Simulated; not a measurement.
# SnI₄: gradients before and after relaxing the atoms

Start: a Materials Project structure (computed, not necessarily an observed phase), atoms as given.

Space group Pa-3 (No. 205); a = 12.6159 Å.

| site | Wyckoff | site symmetry | x | y | z |
| --- | --- | --- | --- | --- | --- |
| Sn | 8c | .3. | 0.1317 | 0.1317 | 0.1317 |
| I9 | 8c | .3. | 0.2546 | 0.2546 | 0.2546 |
| I17 | 24d | 1 | 0.0134 | 0.0041 | 0.2552 |

One atom of each set is listed.

All values are calculated (DFT, PBE, plane waves and PAW, scalar-relativistic, 420 eV cutoff, Γ-centred 3×3×3 k-points, Fermi–Dirac smearing 0.02 eV), not measured.

The largest force at the start is 0.18 eV/Å. Relaxing the ions at fixed cell moves them by 0.036 Å at most (atom 29, I) and 0.029 Å rms.

| site | moved (Å) | first shell before | first shell after | V_zz before (10²¹ V/m²) | η before |
| --- | --- | --- | --- | --- | --- |
| Sn | 0.000 | 4 I at 2.69 Å | 4 I at 2.70–2.71 Å | -0.50 | 0.00 |
| I9 | 0.015 | 1 Sn at 2.69 Å | 1 Sn at 2.70 Å | 86.5 | 0.00 |
| I17 | 0.036 | 1 Sn at 2.69 Å | 1 Sn at 2.71 Å | 84.5 | 0.01 |

Q: What are V_zz and η after the relaxation?

A: 

```csv
site,V_zz after,η after,change of V_zz
Sn,-0.61,0.00,-0.11
I9,87.5,0.00,+1.03
I17,85.4,0.02,+0.91
```

The largest change of V_zz is on I9, from 86.5 to 87.5. The whole tensor moves most on I17, by 2.20 along its most changed direction. In per cent, |V_zz| changes by +1 on I (all sites that start above 0.5).

Without spin–orbit coupling the gradients at and beside I can be off by some per cent, at some sites by more.

Run times: of two timed runs behind this (inputs of 40 atoms), the shorter took 2.5 min of wall time and the longer 5.6 min, on 4 threads of Arm Neoverse V1. Launch command: `dft run input.yaml --threads 4 --pin off --max-ram 8192MiB --backend cpu --events-out ev --progress --plain --runs-dir out`. The hosts were shared, so the times are rough. The program was a development build.
